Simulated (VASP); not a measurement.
# MgO (Fm-3m) in VASP: a series of runs, part 2 of 3

VASP 6.6.1.

## (4) Band structure, BLYP

run.py reads:

```python
from ase import Atoms
from ase.calculators.vasp import Vasp
from ase.dft.bandgap import bandgap

atoms = Atoms(
    ['Mg', 'O'],
    cell=[[0.0, 2.0970013927, 2.0970013927], [2.0970013927, 0.0, 2.0970013927], [2.0970013927, 2.0970013927, 0.0]],
    scaled_positions=[[0.0, 0.0, 0.0], [0.5, 0.5, 0.5]],
    pbc=True,
)
calc = Vasp(
    directory='calc',
    xc='blyp',
    pp='PBE',
    setups={'base': 'minimal', 'O': '_s'},
    prec='Accurate',
    encut=400,
    ediff=1e-06,
    ismear=-1,
    sigma=0.05,
    lreal=False,
    lasph=True,
    nelm=80,
    algo='Normal',
    isif=2,
    lwave=False,
    lcharg=True,
    kpts=[11, 11, 11],
    gamma=True,
    nbands=11,
)
atoms.calc = calc

print('energy (eV):', atoms.get_potential_energy())
print('free energy (eV):', atoms.get_potential_energy(force_consistent=True))
efermi = calc.get_fermi_level()
print('Fermi level (eV):', efermi)
path = atoms.cell.bandpath(npoints=60, eps=1e-4)
print('path:', path.path)
calc.set(kpts=path.kpts, reciprocal=True, icharg=11, isym=0, lcharg=False)
calc.calculate(atoms)
print('gap on the path (eV):', bandgap(calc, efermi=efermi)[0])
print('direct gap on the path (eV):', bandgap(calc, efermi=efermi, direct=True)[0])
```

Potentials or basis: VASP PAW PBE potentials, release 64 (Mg, O_s).

Command:

```sh
$ python run.py
```

The log of the run:

```text
energy (eV): -11.32267627
free energy (eV): -11.32267627
Fermi level (eV): 4.9130914
path: GXWKGLUWLK,UX
gap on the path (eV): 5.145700000000001
direct gap on the path (eV): 5.145700000000001
```

OUTCAR:

```text
ENCUT = 400.000000
   EDIFF = 1.00e-06
   GGA = B5
   PREC = Accurate
   ICHARG = 11
   ISIF = 2
   ISMEAR = -1
   ISYM = 0
   NELM = 80
   LASPH = .TRUE.
   LREAL = .FALSE.

 ion  position               nearest neighbor table
   1  0.000  0.000  0.000-   2 2.10   2 2.10   2 2.10   2 2.10   2 2.10   2 2.10
   2  0.500  0.500  0.500-   1 2.10   1 2.10   1 2.10   1 2.10   1 2.10   1 2.10

IMPORTANT INFORMATION: All symmetrisations will be switched off!
NOSYMM: (Re-)initialisation of all symmetry stuff for point group C_1.

----------------------------------------------------------------------------------------

                                     Primitive cell

  volume of cell :      18.4428

  direct lattice vectors                    reciprocal lattice vectors
     0.000000000  2.097001393  2.097001393    -0.238435702  0.238435702  0.238435702
     2.097001393  0.000000000  2.097001393     0.238435702 -0.238435702  0.238435702
     2.097001393  2.097001393  0.000000000     0.238435702  0.238435702 -0.238435702

  length of vectors
     2.965607810  2.965607810  2.965607810     0.412982751  0.412982751  0.412982751

  position of ions in fractional coordinates (direct lattice)
     0.000000000  0.000000000  0.000000000
[... 140 lines left out ...]

 k-point     1 :       0.0000    0.0000    0.0000
  band No.  band energies     occupation
      1     -13.2962      2.00000
      2       3.9090      2.00000
      3       3.9090      2.00000
      4       3.9090      2.00000
      5       9.0547      0.00000
      6      19.9893      0.00000
      7      19.9893      0.00000
      8      19.9893      0.00000
      9      24.4156      0.00000
     10      25.6022      0.00000
     11      25.6022      0.00000
[... 533 lines left out ...]
 k-point    40 :       0.5417    0.2500    0.7083
  band No.  band energies     occupation
      1     -11.6887      2.00000
      2       0.7027      2.00000
      3       1.2116      2.00000
      4       2.2942      2.00000
      5      15.3277      0.00000
      6      16.1425      0.00000
      7      16.4157      0.00000
      8      20.1703      0.00000
      9      24.9842      0.00000
     10      27.3765      0.00000
     11      30.6046      0.00000

 [... further k-points ...]
[... 5 lines left out ...]
  --------------------------------------------------------------------------------------
  -------------------------------------------------------------------------------------
  Total        2.8436812      3.3521044      4.3342028     -0.8481421     -0.4729587     -0.7429097
  in kB      247.0388931    291.2071011    376.5248649    -73.6805844    -41.0873049    -64.5387348
  external PRESSURE =     304.9236197 kB  Pullay stress =       0.0000000 kB

 VOLUME and BASIS-vectors are now :
 -----------------------------------------------------------------------------
  energy-cutoff  :      400.00
  volume of cell :       18.44
      direct lattice vectors                 reciprocal lattice vectors
     0.000000000  2.097001393  2.097001393    -0.238435702  0.238435702  0.238435702
     2.097001393  0.000000000  2.097001393     0.238435702 -0.238435702  0.238435702
     2.097001393  2.097001393  0.000000000     0.238435702  0.238435702 -0.238435702

 POSITION                                       TOTAL-FORCE (eV/Angst)
 -----------------------------------------------------------------------------------
      0.00000      0.00000      0.00000         0.000003      0.000001      0.000001
      2.09700      2.09700      2.09700        -0.000003     -0.000001     -0.000001
 -----------------------------------------------------------------------------------
    total drift:                               -0.000004     -0.000002     -0.000001

  FREE ENERGIE OF THE ION-ELECTRON SYSTEM (eV)
  ---------------------------------------------------
  free  energy   TOTEN  =       -10.6646998686 eV

  energy  without entropy=      -10.6646998686  energy(sigma->0) =      -10.66469987
```

INCAR:

```text
AGGAC = 1.000000
AGGAX = 1.000000
ALDAC = 0.000000
ENCUT = 400.000000
SIGMA = 0.050000
ALDAX = 1.000000
EDIFF = 1.00e-06
ALGO = Normal
GGA = B5
PREC = Accurate
ICHARG = 11
ISIF = 2
ISMEAR = -1
ISYM = 0
NBANDS = 11
NELM = 80
LASPH = .TRUE.
LCHARG = .FALSE.
LWAVE = .FALSE.
LREAL = .FALSE.
```

Run time: 19 s. Hardware: 1 thread of Intel Xeon Platinum 8559C (Emerald Rapids), shared host; peak memory 0.12 GiB.

What came out:

```
Band gap along the path : 5.15 eV, direct
```

Levels at the corners of the path, in eV from the Fermi level:
| point | band 1 | band 2 | band 3 | band 4 | band 5 | band 6 | band 7 | band 8 | band 9 |
| --- | --- | --- | --- | --- | --- | --- | --- | --- | --- |
| Γ | -18.21 | -1.00 | -1.00 | -1.00 | 4.14 | 15.08 | 15.08 | 15.08 | 19.50 |
| X | -16.65 | -5.04 | -2.35 | -2.35 | 8.53 | 9.19 | 12.49 | 18.27 | 18.27 |
| W | -16.59 | -3.92 | -3.92 | -2.77 | 11.05 | 11.05 | 11.37 | 14.82 | 21.26 |
| K | -16.63 | -4.45 | -3.69 | -2.15 | 9.48 | 11.01 | 11.93 | 17.39 | 17.59 |
| Γ | -18.21 | -1.00 | -1.00 | -1.00 | 4.14 | 15.08 | 15.08 | 15.08 | 19.50 |
| L | -16.90 | -5.58 | -1.66 | -1.66 | 7.33 | 11.94 | 15.57 | 15.57 | 20.26 |
| U | -16.63 | -4.45 | -3.69 | -2.15 | 9.48 | 11.01 | 11.93 | 17.39 | 17.59 |
| W | -16.59 | -3.92 | -3.92 | -2.77 | 11.05 | 11.05 | 11.37 | 14.82 | 21.26 |
| L | -16.90 | -5.58 | -1.66 | -1.66 | 7.33 | 11.94 | 15.57 | 15.57 | 20.26 |
| K | -16.63 | -4.45 | -3.69 | -2.15 | 9.48 | 11.01 | 11.93 | 17.39 | 17.59 |
| U | -16.63 | -4.45 | -3.69 | -2.15 | 9.48 | 11.01 | 11.93 | 17.39 | 17.59 |
| X | -16.65 | -5.04 | -2.35 | -2.35 | 8.53 | 9.19 | 12.49 | 18.27 | 18.27 |

Caveat: the log is that of the step along the path at fixed density, whose energy, stress, charges and moments have no meaning; the PAW data sets were made with another functional, which shifts forces and pressure a little.

## (5) Optical spectrum, HSE06+D3(BJ)

POSCAR reads:

```
MgO
2.9656
    0.000000000000      0.707108643344      0.707108643344
    0.707108643344      0.000000000000      0.707108643344
    0.707108643344      0.707108643344      0.000000000000
Mg O
1 1
Direct
    0.0000000000      0.0000000000      0.0000000000
    0.5000000000      0.5000000000      0.5000000000
```

INCAR.step1 reads:

```
SYSTEM = MgO
  PREC = Accurate
  ENCUT = 200
  EDIFF = 1E-5
  ISMEAR = -1
  SIGMA = 0.05
  LREAL = .False.
  LASPH = .True.
  NELM = 100
  ALGO = Normal
  ISIF = 2
  LWAVE = .True.
  LCHARG = .False.
  NBANDS = 36
  GGA = PE
```

INCAR.step2 reads:

```
SYSTEM = MgO
  PREC = Accurate
  ENCUT = 200
  EDIFF = 1E-7
  ISMEAR = -1
  SIGMA = 0.05
  LREAL = .False.
  LASPH = .True.
  NELM = 100
  ALGO = Normal
  ISIF = 2
  LWAVE = .False.
  LCHARG = .False.
  GGA = PE
  LHFCALC = .True.
  HFSCREEN = 0.2
  PRECFOCK = Fast
  IVDW = 12
  VDW_S6 = 1.0
  VDW_S8 = 2.31
  VDW_A1 = 0.383
  VDW_A2 = 5.685
  LOPTICS = .True.
  NBANDS = 36
  NEDOS = 2000
  CSHIFT = 0.1
  ISTART = 1
```

KPOINTS reads:

```
Automatic mesh
0
Gamma
  6 6 6
  0 0 0
```

Potentials or basis: VASP PAW PBE potentials, release 54 (Mg, O).

Command:

```sh
$ cat potpaw_PBE.54/Mg/POTCAR potpaw_PBE.54/O/POTCAR > POTCAR
$ cp INCAR.step1 INCAR
$ mpirun -np 1 vasp_std > vasp.out
$ cp INCAR.step2 INCAR
$ mpirun -np 1 vasp_std > vasp.out
```

OUTCAR:

```text
SYSTEM = MgO
   PREC = Accurate
   ENCUT = 200
   EDIFF = 1E-7
   ISMEAR = -1
   LREAL = .False.
   LASPH = .True.
   NELM = 100
   ISIF = 2
   GGA = PE
   LHFCALC = .True.
   HFSCREEN = 0.2
   PRECFOCK = Fast
   IVDW = 12
   ISTART = 1
 IVDW          = 12

 ion  position               nearest neighbor table
   1  0.000  0.000  0.000-   2 2.10   2 2.10   2 2.10   2 2.10   2 2.10   2 2.10
   2  0.500  0.500  0.500-   1 2.10   1 2.10   1 2.10   1 2.10   1 2.10   1 2.10

  LATTYP: Found a face centered cubic cell.
 ALAT       =     4.1940027854

  Lattice vectors:

 A1 = (   0.0000000000,   2.0970013927,   2.0970013927)
 A2 = (   2.0970013927,   0.0000000000,   2.0970013927)
 A3 = (   2.0970013927,   2.0970013927,   0.0000000000)

Analysis of symmetry for initial positions (statically):
=====================================================================
 Subroutine PRICEL returns:
 Original cell was already a primitive cell.

 Routine SETGRP: Setting up the symmetry group for a
 face centered cubic supercell.

[... 501 lines left out ...]
 POSITION                                       TOTAL-FORCE (eV/Angst)
 -----------------------------------------------------------------------------------
      0.00000      0.00000      0.00000        -0.000000      0.000000     -0.000000
      2.09700      2.09700      2.09700         0.000000     -0.000000      0.000000
 -----------------------------------------------------------------------------------
    total drift:                                0.000000      0.000000      0.000000

  FREE ENERGIE OF THE ION-ELECTRON SYSTEM (eV)
  ---------------------------------------------------
  free  energy   TOTEN  =       -15.7796740382 eV

  energy  without entropy=      -15.7796740381  energy(sigma->0) =      -15.77967404

 electrical conductivity sigma (Mega S m-1) (frequency dependency in vasprun.xml)
  --------------------------------------------------------------------------------------
       0.000       0.000       0.000
      -0.000       0.000      -0.000
       0.000      -0.000       0.000

  frequency dependent IMAGINARY DIELECTRIC FUNCTION (independent particle, no local field effects) density-density
     E(ev)      X         Y         Z        XY        YZ        ZX
  --------------------------------------------------------------------------------------------------------------
     0.00000     0.00000     0.00000     0.00000     0.00000     0.00000     0.00000
     1.22784     0.00270     0.00270     0.00270    -0.00000     0.00000     0.00000
     2.45568     0.00600     0.00600     0.00600    -0.00000     0.00000     0.00000
     3.68352     0.01125     0.01125     0.01125     0.00000     0.00000     0.00000
     4.91135     0.02660     0.02660     0.02660     0.00000     0.00000     0.00000
     6.13919     0.68043     0.68043     0.68043     0.00000     0.00000     0.00000
[... 92 lines left out ...]
   120.32818     0.00008     0.00008     0.00008    -0.00000    -0.00000     0.00000
   121.55602     0.00007     0.00007     0.00007    -0.00000    -0.00000     0.00000

  frequency dependent      REAL DIELECTRIC FUNCTION (independent particle, no local field effects) density-density
     E(ev)        X           Y           Z          XY          YZ          ZX
  --------------------------------------------------------------------------------------------------------------
     0.00000     2.69553     2.69553     2.69553    -0.00000    -0.00000     0.00000
     1.22784     2.71182     2.71182     2.71182     0.00000    -0.00000     0.00000
     2.45568     2.76415     2.76415     2.76415     0.00000    -0.00000     0.00000
     3.68352     2.86659     2.86659     2.86659     0.00000    -0.00000     0.00000
     4.91135     3.07403     3.07403     3.07403     0.00000     0.00000     0.00000
     6.13919     2.69282     2.69282     2.69282     0.00000     0.00000     0.00000
[... 92 lines left out ...]
   120.32818     0.95875     0.95875     0.95875     0.00000     0.00000    -0.00000
   121.55602     0.95968     0.95968     0.95968     0.00000     0.00000    -0.00000

  frequency dependent IMAGINARY DIELECTRIC FUNCTION (independent particle, no local field effects) current-current
     E(ev)      X         Y         Z        XY        YZ        ZX
  --------------------------------------------------------------------------------------------------------------
     0.00000     5.52504     5.52504     5.52504     0.00000    -0.00000    -0.00000
     1.22784     0.28160     0.28160     0.28160     0.00000    -0.00000    -0.00000
     2.45568     0.14972     0.14972     0.14972     0.00000    -0.00000    -0.00000
     3.68352     0.11264     0.11264     0.11264     0.00000    -0.00000    -0.00000
     4.91135     0.11117     0.11117     0.11117     0.00000    -0.00000    -0.00000
     6.13919     0.72588     0.72588     0.72588     0.00000    -0.00000    -0.00000
[... 92 lines left out ...]
   120.32818     0.00001     0.00001     0.00001     0.00000     0.00000    -0.00000
   121.55602     0.00001     0.00001     0.00001     0.00000     0.00000    -0.00000

  frequency dependent      REAL DIELECTRIC FUNCTION (independent particle, no local field effects) current-current
     E(ev)        X           Y           Z          XY          YZ          ZX
  --------------------------------------------------------------------------------------------------------------
     0.00000     2.69550     2.69550     2.69550     0.00000    -0.00000    -0.00000
     1.22784     2.71175     2.71175     2.71175     0.00000    -0.00000    -0.00000
     2.45568     2.76407     2.76407     2.76407     0.00000    -0.00000    -0.00000
     3.68352     2.86649     2.86649     2.86649     0.00000    -0.00000    -0.00000
     4.91135     3.07385     3.07385     3.07385     0.00000    -0.00000    -0.00000
     6.13919     2.66697     2.66697     2.66697     0.00000    -0.00000    -0.00000
[... 92 lines left out ...]
   120.32818     0.95875     0.95875     0.95875    -0.00000     0.00000     0.00000
   121.55602     0.95968     0.95968     0.95968    -0.00000     0.00000     0.00000
```

OUTCAR.step1:

```text
SYSTEM = MgO
   PREC = Accurate
   ENCUT = 200
   EDIFF = 1E-5
   ISMEAR = -1
   LREAL = .False.
[... 517 lines left out ...]
      0.00000      0.00000      0.00000        -0.000000     -0.000000      0.000000
      2.09700      2.09700      2.09700         0.000000      0.000000     -0.000000
 -----------------------------------------------------------------------------------
    total drift:                               -0.000000     -0.000000     -0.000000

  FREE ENERGIE OF THE ION-ELECTRON SYSTEM (eV)
  ---------------------------------------------------
  free  energy   TOTEN  =       -12.5226975499 eV

  energy  without entropy=      -12.5226975499  energy(sigma->0) =      -12.52269755
```

OSZICAR.step1:

```text
N       E                     dE             d eps       ncg     rms          rms(c)
DAV:   1     0.138751720388E+02    0.13875E+02   -0.17888E+03  1340   0.897E+01
DAV:   2    -0.127200622000E+02   -0.26595E+02   -0.25691E+02  1400   0.437E+01
DAV:   3    -0.130330893366E+02   -0.31303E+00   -0.31233E+00  1352   0.449E+00
DAV:   4    -0.130331527988E+02   -0.63462E-04   -0.63460E-04  1332   0.630E-02
DAV:   5    -0.130331528027E+02   -0.38949E-08   -0.39421E-08  1136   0.506E-04    0.708E+00
DAV:   6    -0.126604663811E+02    0.37269E+00   -0.19377E-01  1372   0.638E-01    0.428E+00
DAV:   7    -0.125280284900E+02    0.13244E+00   -0.66502E-02  1412   0.426E-01    0.732E-01
DAV:   8    -0.125226485179E+02    0.53800E-02   -0.27490E-03  1472   0.152E-01    0.549E-02
DAV:   9    -0.125226938122E+02   -0.45294E-04   -0.70501E-05  1360   0.201E-02    0.183E-02
DAV:  10    -0.125226975499E+02   -0.37377E-05   -0.17592E-05  1296   0.719E-03
   1 F= -.12522698E+02 E0= -.12522698E+02  d E =-.616828E-12
```

It took 3.2 min on 1 thread of Intel Xeon Platinum 8559C (Emerald Rapids), shared host; peak memory 0.22 GiB.

The run converged, but a check on its numbers failed (symmetry, net force, bounds or a known fault of this set-up), so they aren't taken as properties of the crystal.

Caveat: the k mesh is coarse (spacing up to 0.43 Å⁻¹), so the values aren't converged, least of all with exact exchange; the cutoff lies under the usual one of these potentials, so the numbers hold a large basis-set error; the pressure on the cell as given is tens of GPa; spectra need much finer meshes, so this one isn't converged; independent-particle spectra lack excitons; the PAW data sets were made with another functional, which shifts forces and pressure a little.

[end of part 2 of 3]
